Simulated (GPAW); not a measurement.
Crystal: ZrS.

```
Zr S
1.0
     0.00000    2.62500    2.62500
     2.62500    0.00000    2.62500
     2.62500    2.62500    0.00000
Zr S
1 1
Direct
  0.00000 0.00000 0.00000
  0.50000 0.50000 0.50000
```

Base run:

| Item | Value |
| --- | --- |
| Program | GPAW 26.7.0 |
| Functional | RPBE |
| Potentials or basis | the program's PAW data sets (release 1.2.1) made for this functional |
| Cutoff | 450 eV |
| Basis | pw |
| k mesh | 7 × 7 × 7 |
| Occupations | fermi-dirac, width 0.05 eV |
| Spin | no spin polarisation |
| Hubbard terms | Zr d U = 6.2 eV |

Its results: band gap on the k mesh none (metal or under the smearing width); pressure 8.6 GPa.

The run is repeated on the same cell with these changes: functional from RPBE to LDA; cutoff from 450 eV to 500 eV; hubbard terms from Zr d U = 6.2 eV to none. What comes out?

Band gap on the k mesh none (metal or under the smearing width); pressure -10.0 GPa.

Several settings changed at once, so the effect can't be laid on one alone.

Caveats: the cutoff is short for stress and forces, so pressures can be off by a GPa or more; U without spin polarisation on a metal has little footing (some runs).

Wall times with 2 atoms in the input: LDA single point, 5.9 s on one thread of Intel Xeon Platinum 8488C (Sapphire Rapids); RPBE+U single point, 7.3 s on one thread of Arm Neoverse V1. This isn't a like-for-like benchmark. The hosts were shared with other jobs, which can slow a run.
